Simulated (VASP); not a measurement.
A calculation with VASP 6.6.1 of TiPd (native input, structure from a POSCAR):

File INCAR:

```
PREC     = Accurate       # precision mode
ENCUT    = 520            # plane-wave cutoff, eV
EDIFF    = 1E-7           # SCF threshold, eV
ISMEAR   = 0              # smearing method
SIGMA    = 0.02           # smearing width, eV
LREAL    = False          # projectors in reciprocal space
LASPH    = True           # aspherical terms in the spheres
NELM     = 100            # most SCF steps
ALGO     = Normal         # electronic algorithm
ISIF     = 2              # what is computed and relaxed
LWAVE    = False          # write WAVECAR
LCHARG   = False          # write CHGCAR
GGA      = PE             # functional
```

Contents of KPOINTS:

```
Automatic mesh
0
Gamma
  8 8 8
```

The input POSCAR:

```
TiPd
3.18
    1.000000000000      0.000000000000      0.000000000000
    0.000000000000      1.000000000000      0.000000000000
    0.000000000000      0.000000000000      1.000000000000
Pd Ti
1 1
Direct
    0.0000000000      0.0000000000      0.0000000000
    0.5000000000      0.5000000000      0.5000000000
```

Potentials or basis: VASP PAW PBE potentials, release 64 (Pd, Ti_pv).

Launch:

```console
$ cat potpaw_PBE.64/Pd/POTCAR potpaw_PBE.64/Ti_pv/POTCAR > POTCAR
$ mpirun -np 1 vasp_std > vasp.out
```

**Question.** Write the same calculation in another form: ASE script, structure from a POSCAR.

**Answer.** As run:

The input run.py:

```python
from ase.calculators.vasp import Vasp
from ase.dft.bandgap import bandgap
from ase.io import read

atoms = read('POSCAR')
calc = Vasp(
    directory='calc',
    xc='pbe',
    pp='PBE',
    setups='materialsproject',
    prec='Accurate',
    encut=520,
    ediff=1e-07,
    ismear=0,
    sigma=0.02,
    lreal=False,
    lasph=True,
    nelm=60,
    algo='Fast',
    isif=2,
    lwave=False,
    lcharg=True,
    lelf=True,
    lvhar=True,
    kpts=[8, 8, 8],
    gamma=True,
    nbands=17,
)
atoms.calc = calc

print('energy (eV):', atoms.get_potential_energy())
print('free energy (eV):', atoms.get_potential_energy(force_consistent=True))
print('forces (eV/A):')
print(atoms.get_forces())
print('stress (eV/A^3, Voigt):', atoms.get_stress())
print('Fermi level (eV):', calc.get_fermi_level())
gap, top, bottom = bandgap(calc)
print('band gap (eV):', gap, 'from (spin, k, band)', top, 'to', bottom)
```

Contents of POSCAR:

```
TiPd
1.0
    3.1800000000      0.0000000000      0.0000000000
    0.0000000000      3.1800000000      0.0000000000
    0.0000000000      0.0000000000      3.1800000000
Pd Ti
1 1
Direct
    0.0000000000      0.0000000000      0.0000000000
    0.5000000000      0.5000000000      0.5000000000
```

Potentials or basis: VASP PAW PBE potentials, release 64 (Pd, Ti_pv).

Run with:

```console
$ python run.py
```

Both were run:

|  | native input, structure from a POSCAR | ASE script, structure from a POSCAR |
| --- | --- | --- |
| Pressure | -0.6 GPa | -0.6 GPa |
| Band gap on the k mesh | none (metal or under the smearing width) | none (metal or under the smearing width) |

Keys that steer only the numerical path or the files written may differ.

Time and hardware: of two timed runs behind this (PBE single point; inputs of 2 atoms), the shorter took 6.2 s of wall time and the longer 19 s, on one MPI rank of Intel Xeon 6975P-C (Granite Rapids). The hosts were shared, so the times are rough.
